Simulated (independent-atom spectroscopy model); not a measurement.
# LaPIr: X-ray fluorescence

Material: LaPIr, density 9.711 g/cm³ (from a DFT-relaxed cell). Calculated with the Sherman equation for a thick sample under monochromatic light: primary fluorescence only, ideal detector. Only a fixed set of main lines is modelled (Kα, Kβ; from Sc Lℓ, Lη, Lα, Lβ1-4,6,15, Lγ1-3; from Gd Mα and Mβ, which are rough), and Siegbahn partners within 80 eV are merged at their weighted mean. Lines under 1 keV or 0.3 % are left out.

Input settings:

```yaml
task: "xrf"
elements: ["La", "P", "Ir"]
counts: [1, 1, 1]
density: 9.711   # g/cm^3
photon_energy: 17.479   # keV
incidence_angle: 45   # deg
take_off_angle: 45   # deg
```

Conditions: 17.479 keV photons, incidence 45°, take-off 45° from the surface.

```tsv
energy (keV)	assignment	relative intensity	depth (μm)
1.979	Ir Mα1,2	2.3	0.45
2.052	Ir Mβ	0.95	0.45
4.649	La Lα1,2	4.2	1.2
5.042	La Lβ1	2.9	1.4
5.062	La Lβ4	0.64	1.4
5.143	La Lβ3	1.0	1.5
5.384	La Lβ2,15	0.93	1.6
5.792	La Lγ1	0.49	1.4
6.069	La Lγ2,3	0.37	1.4
8.041	Ir Lℓ	3.8	2.3
9.167	Ir Lα1,2	100.0	3.0
9.650	Ir Lη	1.7	3.3
10.510	Ir Lβ4	9.4	3.8
10.525	Ir Lβ6	1.5	3.8
10.708	Ir Lβ1	75.8	3.9
10.868	Ir Lβ3	11.8	4.0
10.919	Ir Lβ2,15	24.6	4.0
12.513	Ir Lγ1	13.9	3.7
12.841	Ir Lγ2	2.1	3.4
12.924	Ir Lγ3	2.7	3.4
```

The depth is the 1/e sampling depth of each line in this geometry.

Task: How do the shares of the listed intensity compare with the atomic fractions?

Result: Ir: 96.0 % of the intensity, 33.3 % of the atoms; La: 4.0 % of the intensity, 33.3 % of the atoms. Excitation, fluorescence yield and absorption in the matrix differ from line to line. No peak is listed for P (not excited, outside the range or under the cut).
